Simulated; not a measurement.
RbBH4: do energies and stresses tell the same story?

All numbers below come from DFT PBE, scalar-relativistic, plane waves, PAW.

Cutoff 420 eV; k points 6×6×6 on the computed 6-atom cell (Γ-centred); Gaussian smearing, width 0.02 eV; no spin polarisation.

Relaxed cell: C222, a = 6.226 Å, b = 6.256 Å, c = 4.287 Å, α = 90.00°, β = 90.00°, γ = 90.00°, 6 atoms in the primitive cell.

Energies at zero smearing and pressures from the stress tensor, at volumes with shape and atoms relaxed:
```tsv
V (Å³/atom)	E − E(first) (meV/atom)	P (GPa)
12.246	0.00	2.151
12.664	-4.67	1.469
13.081	-7.70	0.893
13.499	-9.37	0.410
13.916	-9.87	-0.011
14.334	-9.41	-0.340
14.751	-8.12	-0.628
15.308	-5.37	-0.938
```

**Question.** Check P = −dE/dV between neighbouring volumes, and get the bulk modulus from the pressures alone.

**Answer.** With 1 eV/Å³ = 160.2 GPa:
| middle V (Å³/atom) | −ΔE/ΔV (GPa) | mean P (GPa) |
| --- | --- | --- |
| 12.455 | 1.792 | 1.810 |
| 12.873 | 1.164 | 1.181 |
| 13.290 | 0.638 | 0.652 |
| 13.708 | 0.195 | 0.200 |
| 14.125 | -0.177 | -0.175 |
| 14.543 | -0.496 | -0.484 |
| 15.030 | -0.792 | -0.783 |

The two differ by 0.018 GPa at most. The mean of two end pressures misses the average over a step by about ΔV² P″/12, up to 0.010 GPa here; with that taken off 0.010 GPa remains. Around V = 13.916 Å³/atom, the two neighbours give B = −V ΔP/ΔV = 13.916 × 0.750 / 0.835 = 12.5 GPa, against B0 = 12.4 GPa from the Birch–Murnaghan fit of the energies.

Cost: 9 runs of about 4.3 core-minutes in all, on Arm Neoverse V2 (shared hosts).